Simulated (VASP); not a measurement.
A run of VASP 6.6.1:

File INCAR:

```
ALGO = Normal
EDIFF = 1E-7
EDIFFG = -0.005
ENCUT = 600
GGA = PE
IBRION = 2
ISIF = 3
ISMEAR = 0
KPAR = 4
LASPH = True
LCHARG = False
LREAL = False
LWAVE = False
NELM = 80
NSW = 90
PREC = Accurate
SIGMA = 0.03
```

The input KPOINTS:

```
k-points
0
Gamma
  6 8 4
```

POSCAR

```
ZrSe3                                   
1.0
    5.4856638989      0.0000000000     -0.0081257305
    0.0000000000      3.7816766719      0.0000000000
   -1.2623955194      0.0000000000     10.1473896748
  Zr              Se            
     2     6
Direct
     0.2841457595334491    0.2500000000000000    0.6462546629385844
     0.7158542404665512    0.7500000000000000    0.3537453370614157
     0.7618503569253948    0.2500000000000000    0.5508268317585270
     0.2381496430746053    0.7500000000000000    0.4491731682414732
     0.4620119833449814    0.2500000000000000    0.1928152603200594
     0.5379880166550184    0.7500000000000000    0.8071847396799409
     0.8955848724776639    0.2500000000000000    0.1933870617966392
     0.1044151275223362    0.7500000000000000    0.8066129382033608
```

Potentials or basis: VASP PAW PBE potentials, release 64 (Zr_sv, Se).

Command:

```console
$ cat potpaw_PBE.64/Zr_sv/POTCAR potpaw_PBE.64/Se/POTCAR > POTCAR
$ mpirun -np 4 vasp_std > vasp.out
```

Hardware: 4 MPI ranks on Intel(R) Xeon(R) Platinum 8559C (Emerald Rapids), with other jobs on the host.

Problem. Estimate the wall time of this run.

Solution. Wall time 4.5 min on 4 MPI ranks on Intel(R) Xeon(R) Platinum 8559C (Emerald Rapids) (shared host), peak memory 0.71 GiB a rank. Counts: scf iterations 29, k points 70, ion steps 3.
